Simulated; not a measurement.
Clean, relaxed (110) surface of TiPbO3, space group Pm-3m (No. 221) (top face towards +c; atoms held fixed, by place in the list: 1, 2, 3, 4, 5, 6, 7):

```
CELL_PARAMETERS angstrom
3.91933 0.00000 0.00000
0.00000 5.54277 0.00000
0.00000 0.00000 23.92846
ATOMIC_POSITIONS crystal
O 0.50000 0.25000 0.35523
O 0.50000 0.75000 0.35523
Ti 0.50000 0.00000 0.41314
Pb 0.00000 0.50000 0.41314
O 0.00000 0.00000 0.41314
O 0.50000 0.75000 0.47105
O 0.50000 0.25000 0.47105
Ti 0.50000 0.50000 0.52181
Pb 0.00000 0.00000 0.51174
O 0.00000 0.50000 0.53857
O 0.50000 0.26275 0.59418
O 0.50000 0.73725 0.59418
Ti 0.50000 0.00000 0.63652
Pb 0.00000 0.50000 0.63615
O 0.00000 0.00000 0.65685
```

All numbers below come from DFT PBEsol, scalar-relativistic, plane waves, PAW. Cutoff 420 eV; k points 7×5×1 on the computed 15-atom cell (Γ-centred); Gaussian smearing, width 0.05 eV; no spin polarisation. A dipole correction removes the field between periodic images along c.

With the adsorbate the run is spin-polarised, so any moments that the slab's own atoms take up count into E_ads.

C (atom) is adsorbed on the top face, one adsorbate per 21.7 Å², and relaxed from 2 starting sites (fractions of a and b). The adsorption energy is E(slab + adsorbate) − E(slab) − E(free adsorbate, spin-polarised where open-shell). Heights count from the highest slab atom after relaxation. Δφ is the top face's. Δp counts per cell along +c. Bonded neighbours lie within 1.25 times the sum of covalent radii (1.35 for H) and, on that scale, within 12 % of the closest. With the adsorbate the cell is lengthened along c to keep the vacuum.

```json
{"start": "top (O) at (0.00, 0.00)", "ends at": "(0.00, 0.00), 3 bonded neighbours (O and Ti), largest slab move 0.7 Å", "E_ads (eV)": "-4.70", "height (Å)": "1.07", "shortest contact": "C–O 1.35 Å", "Δφ (eV)": "+2.12", "Δp (e·Å)": "-0.255"}
{"start": "hollow (Pb-Ti) at (0.25, 0.75)", "ends at": "(0.00, 0.93), 3 bonded neighbours (O and Ti), largest slab move 0.6 Å", "E_ads (eV)": "-4.78", "height (Å)": "1.07", "shortest contact": "C–O 1.35 Å", "Δφ (eV)": "+1.56", "Δp (e·Å)": "-0.195"}
```

Among the sites tried, the lowest end comes from the hollow (Pb-Ti) at (0.25, 0.75) start; other sites may lie lower.

Each end is the local minimum or symmetric point that its start leads to. This ideal cut is polar: the work functions of its two faces differ by 5.9 eV. Real polar faces reconstruct or get covered, and then bind electron donors or acceptors far more weakly. The slab is only 6.9 Å thick, so the energies aren't converged with thickness.

Spin polarisation was left out for TiPbO3 (a zero moment there is imposed), and a magnetic state may lie lower.

Cost: 3 runs of about 4 core-hours in all, on Intel Xeon Processor @ 2.50GHz (Skylake/Cascade Lake) (shared hosts).